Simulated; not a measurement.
Two inputs for KAsO3

Cell: a measured structure from the Crystallography Open Database (COD) (listed for 573 K).

Space group P-1 (No. 2); a = 7.5548, b = 7.5548, c = 10.2850 Å, α = 85.91°, β = 68.94°, γ = 74.94°.

| site | Wyckoff | site symmetry | x | y | z |
| --- | --- | --- | --- | --- | --- |
| K1 | 2i | 1 | 0.9051 | 0.1057 | 0.8408 |
| K3 | 2i | 1 | 0.7569 | 0.2341 | 0.4988 |
| K5 | 2i | 1 | 0.3027 | 0.4825 | 0.8281 |
| As7 | 2i | 1 | 0.4704 | 0.9744 | 0.7960 |
| As9 | 2i | 1 | 0.7303 | 0.7329 | 0.5233 |
| As11 | 2i | 1 | 0.8190 | 0.6404 | 0.7976 |
| O13 | 2i | 1 | 0.5819 | 0.1379 | 0.7640 |
| O15 | 2i | 1 | 0.2401 | 0.9981 | 0.8850 |
| O17 | 2i | 1 | 0.5081 | 0.8645 | 0.6395 |
| O19 | 2i | 1 | 0.5830 | 0.7856 | 0.8739 |
| O21 | 2i | 1 | 0.8802 | 0.8602 | 0.4510 |
| O23 | 2i | 1 | 0.6464 | 0.6204 | 0.4400 |
| O25 | 2i | 1 | 0.8020 | 0.5774 | 0.6418 |
| O27 | 2i | 1 | 0.9898 | 0.7478 | 0.7640 |
| O29 | 2i | 1 | 0.8039 | 0.4619 | 0.8936 |

One atom of each set is listed.

Reference run. Computed with an electronic-structure code: DFT, PBE, plane waves and PAW, scalar-relativistic, 420 eV cutoff, Γ-centred 3×3×2 k-points, Fermi–Dirac smearing 0.02 eV.

Task: The input is changed as follows: `kpoints.mp_grid.grid`: [3, 3, 2] → [2, 2, 2]; `basis.ecutwfc`: not typed → 350 eV; `scf.initial_density.chi_scale`: not typed → 0.0. What happens to V_zz (10²¹ V/m²) and η?

Result: 

| site | V_zz reference | η reference | V_zz changed | η changed |
| --- | --- | --- | --- | --- |
| K1 | -1.14 | 0.97 | -1.14 | 0.97 |
| K3 | 1.96 | 0.27 | 1.95 | 0.26 |
| As7 | -18.86 | 0.62 | -18.81 | 0.62 |
| As9 | -18.91 | 0.62 | -18.86 | 0.62 |
| O15 | 13.49 | 0.10 | 13.38 | 0.10 |
| O17 | 12.84 | 0.72 | 12.67 | 0.72 |
| O19 | 12.87 | 0.71 | 12.70 | 0.71 |
| O21 | 13.62 | 0.04 | 13.52 | 0.04 |
| O23 | 13.58 | 0.14 | 13.47 | 0.14 |
| O25 | 12.96 | 0.73 | 12.79 | 0.73 |
| O27 | 13.35 | 0.04 | 13.25 | 0.04 |
| O29 | 13.25 | 0.11 | 13.16 | 0.11 |

The largest change of V_zz is on O17, from 12.84 to 12.67. In per cent, |V_zz| changes by 0 on K, 0 on As, -1 on O (all sites that start above 0.5). The table leaves out 3 of the 15 sites, with |V_zz| up to 18.72; their tensors move by 0.10 at most along any direction. The statements above cover all sites. SCF iterations: 8 and 12. New warnings: cutoff below recommended. In the changed run the cutoff of 350 eV lies below the one recommended for these PAW files and the k-mesh is coarser than the standard one, yet the gradients stay close to the reference.

On the reference run: The calculated pressure of 7 GPa (PBE) comes largely from the unrelaxed atoms: it is 1.3 GPa once they are relaxed in the same cell. The largest force is 1.8 eV/Å, so the atoms aren't at the calculated equilibrium and relaxing them would move these values.

Time and hardware: 3 timed runs behind this (inputs of 30 atoms) took 50 s to 6.2 min of wall time each, on one thread of Intel Xeon Platinum 8375C (Ice Lake). Launch command: `dft run input.yaml --threads 1 --pin off --max-ram 3072MiB --backend cpu --events-out ev --progress --plain --runs-dir out`. The hosts were shared with other jobs. The program was a development build.
